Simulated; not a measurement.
## Ti2Sn: the effect of functional

Ti2Sn:

```
CELL_PARAMETERS angstrom
4.65300 0.00000 0.00000
-2.32650 4.02962 0.00000
0.00000 0.00000 5.70000
ATOMIC_POSITIONS crystal
Sn 0.66667 0.33333 0.75000
Sn 0.33333 0.66667 0.25000
Ti 0.00000 0.00000 0.50000
Ti 0.00000 0.00000 0.00000
Ti 0.66667 0.33333 0.25000
Ti 0.33333 0.66667 0.75000
```

Alike in all runs:

```yaml
Program: an electronic-structure code
Task: band structure
Potentials_or_basis: all-electron LAPW, scalar-relativistic
Basis_error_allowed: 0.002 eV/atom
k_mesh: 7 × 7 × 5
Occupations: fermi-dirac, width 0.05 eV
Spin: no spin polarisation
```

One run gave: pressure -4.4 GPa. Which functional did it use?
A. r2SCAN
B. PBEsol
C. LDA

C.

```tsv
functional	cutoff	pressure (GPa)
PBEsol	245 eV (chosen from the basis error)	-0.5
LDA	245 eV (chosen from the basis error)	-4.4
r2SCAN	246 eV (chosen from the basis error)	2.7
```

Time and hardware: 3 timed runs behind this (inputs of 6 atoms) took 18 to 27 s of wall time each, on 4 threads of AMD EPYC 7R43 (Zen 3). The hosts were shared, and the program was a development build.
